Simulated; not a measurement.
Runs of the program on GeSe. Symmetry: Fm-3m, No. 225, cubic system. Conventional cell: a = 5.617 Å, b = 5.617 Å, c = 5.617 Å, α = 90.00°, β = 90.00°, γ = 90.00°. Se (site symmetry m-3m) is surrounded by 6 Ge at 2.81 Å. Ge (site symmetry m-3m) is surrounded by 6 Se at 2.81 Å. Measurements of this composition are mostly on another form, of space group No. 62.

| task | level | potentials or basis | spin | fixed moment (μB) | cell | k mesh | cutoff (eV) | smearing | basis error allowed | gap on the mesh (eV) | pressure (GPa) | moment (μB) |
| --- | --- | --- | --- | --- | --- | --- | --- | --- | --- | --- | --- | --- |
| band structure | r2SCAN+D4 | all-electron PAW datasets made for the crystal | collinear, ferromagnetic start | - | as given | 8 × 8 × 8 | 260 | cold 0.1 eV | - | - | (b) | 0.00 |
| band structure | PBE-LYP | all-electron LAPW, scalar-relativistic | off | - | cell strained at random at fixed volume | 8 × 8 × 8 | 244 | tetrahedron | 0.0005 eV/atom | - | 6.9 | - |
| atomic charges | RPBE+D4 | all-electron LAPW, relativistic spinors | SOC, no magnetisation | - | volume scaled by 0.92 | 6 × 6 × 6 | 229 | fermi-dirac 0.01 eV | 0.001 eV/atom | 0.42 | 3.1 | - |
| band structure | LDA | all-electron PAW datasets made for the crystal | collinear, ferromagnetic start | - | as given | 8 × 8 × 8 | 260 | fermi-dirac 0.05 eV | - | (a) | -3.4 | 0.00 |
| relaxation of the atoms | RPBE+D3(BJ) | all-electron PAW datasets made for the crystal | collinear, ferromagnetic start | 1.0 | atoms relaxed from: atoms moved at random, drawn with an rms of 0.15 Å | 6 × 6 × 6 | - | fermi-dirac 0.1 eV | - | - | -11.0 | - |

Estimate the missing entries.

(a) 0.16; (b) -0.5.

Caveats: the starting moments weren't kept (some runs); pairwise dispersion overbinds metals, which lowers pressure and volume (some runs); with tetrahedron occupations forces and stress needn't match the slope of the energy (some runs); the total moment is fixed, so each spin has its own Fermi level (some runs).

A k mesh can miss the band edges, and rows without SOC leave out spin-orbit coupling on Ge, Se.

The runs don't all hold the same shells in valence.

Runs at the PBE level aren't shown here.

Time and hardware: 5 timed runs behind this (inputs of 2 atoms) took 17 to 93 s of wall time each (median 52 s), on one thread of Intel Xeon 6975P-C (Granite Rapids) or Intel Xeon Platinum 8259CL (Skylake/Cascade Lake). Of these: LDA band structure, 17 s; r2SCAN+D4 band structure, 52 s; PBE-LYP band structure, 78 s; RPBE+D3(BJ) relaxation, 93 s. Launch command: `dft run input.yaml --threads 1 --pin off --max-ram 2560MiB --backend cpu --events-out ev --progress --plain --runs-dir out`. Each time covers all that its run computed. The hosts were shared with other jobs. The program was a development build.
